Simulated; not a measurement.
## Debugging a calculation of Hf₂S

Someone meant to compute Hf₂S with PBEsol, plane waves and PAW and wrote this input.

```yaml
crystal:
  lattice:
    - [3.3742737662, 0.0, 0.0]
    - [-1.6871368831, 2.9222068008, 0.0]
    - [0.0, 0.0, 11.71740703]
  atoms:
    - { symbol: Hf, position: [0.6666666667, 0.3333333333, 0.89981164] }
    - { symbol: Hf, position: [0.3333333333, 0.6666666667, 0.39981164] }
    - { symbol: Hf, position: [0.6666666667, 0.3333333333, 0.60018836] }
    - { symbol: Hf, position: [0.3333333333, 0.6666666667, 0.10018836] }
    - { symbol: S, position: [0.0, 0.0, 0.75] }
    - { symbol: S, position: [0.0, 0.0, 0.25] }
basis:
  ecutwfc: 420
kpoints:
  mp_grid: { grid: [12, 12, 4] }
hamiltonian:
  xc: pbesol
scf:
  occupations: { method: gaussian, width: 0.1 }
output:
  forces: true
  stress: true
  eigenvalues: true
magnetization:
  spin_orbit: true
```

Command:

```bash
dft run input.yaml --threads 1 --pin off --max-ram 2560MiB --backend cpu --events-out ev --progress --plain --runs-dir out
```

From the log:

```text
Error: inconsistent input (magnetization.spin_orbit, magnetization.noncollinear): true requires noncollinear: true — spin–orbit coupling acts on 2-spinor wavefunctions; set both flags
```

**Question.** What is the cause?
A. A smearing that washes the moments out
B. Spin-orbit coupling without non-collinear spin
C. A relaxation cut at too few steps
D. A cutoff meant in rydberg typed as eV
E. Too few SCF iterations allowed

**Answer.** B. The coupling acts on two-component spinors. The cure is the spin-orbit key removed, as no coupling was intended (to keep it, non-collinear spin must be switched on).

The change to the input:

```diff
-magnetization:
-  spin_orbit: true
```

Result of the mended run: a pressure of -2.84 GPa, a largest force of 0.195 eV/Å.

The mended run took 27 s on 1 thread of Arm Neoverse V2, on a shared host, peak memory 0.57 GiB.